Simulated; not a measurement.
**Equilibrium volume of ZrOs by functional**

```
Zr Os
1.0
     3.26300    0.00000    0.00000
     0.00000    3.26300    0.00000
     0.00000    0.00000    3.26300
Zr Os
1 1
Direct
  0.50000 0.50000 0.50000
  0.00000 0.00000 0.00000
```

Conventional cell: a = 3.263 Å, b = 3.263 Å, c = 3.263 Å, α = 90.00°, β = 90.00°, γ = 90.00°. Around Zr (atom 1) lie 8 Os at 2.83 Å. Os (atom 2) has 8 Zr at 2.83 Å as nearest neighbours.

The cell is COD entry 1523503, as deposited and not checked against the literature; nothing was relaxed.

Spin–orbit coupling is left out, though it moves levels of the heavy atoms by tenths of an eV or more.

All-electron LAPW, scalar-relativistic.

The runs use a Γ-centred 13×13×13 k mesh, Fermi–Dirac smearing of 0.03 eV, basis error target 0.25 meV/atom, no spin polarisation.

With PBE, a Birch–Murnaghan fit over five volumes gives V0 = 17.69 Å³/atom, B0 = 207.4 GPa and B0′ = 4.08. At the listed cell (17.37 Å³/atom) the functionals give these pressures:

```tsv
functional	P (GPa)
PBE	3.86
LDA	-7.43
PBEsol	-3.17
r²SCAN	2.12
```

(1) Taking the stiffness at this cell, B = B0 + B0′P = 223.1 GPa, to hold for all functionals, estimate each one's zero-pressure volume for this shape.

(2) A second LDA run at V/V(cell) = 0.96 gives 1.60 GPa. Use both LDA points to improve its estimate.

## Answers

(1) Murnaghan's form from the cell, V0 = V (1 − B0′P/B)^(−1/B0′), gives LDA 16.84, PBEsol 17.13, r²SCAN 17.54 Å³/atom, against 17.69 for PBE; in length, LDA -1.6 %, PBEsol -1.1 %, r²SCAN -0.3 % from PBE. Each functional's own stiffness differs, by 20 to 30 % at times, and the shifts of volume are uncertain by as much.

(2) The mean modulus over that step is −ΔP/Δln V = 221 GPa. A Murnaghan curve with the same B0′ through both points has B0 = 234 GPa and V0 = 16.79 Å³/atom, which replaces the first estimate of 16.84.

Cost: 9 timed runs behind this (inputs of 2 atoms) needed 20 to 59 s of wall time each (median 34 s), on one thread of Intel Xeon 6975P-C (Granite Rapids), where recorded. Some hosts were shared, and the program was a development build.
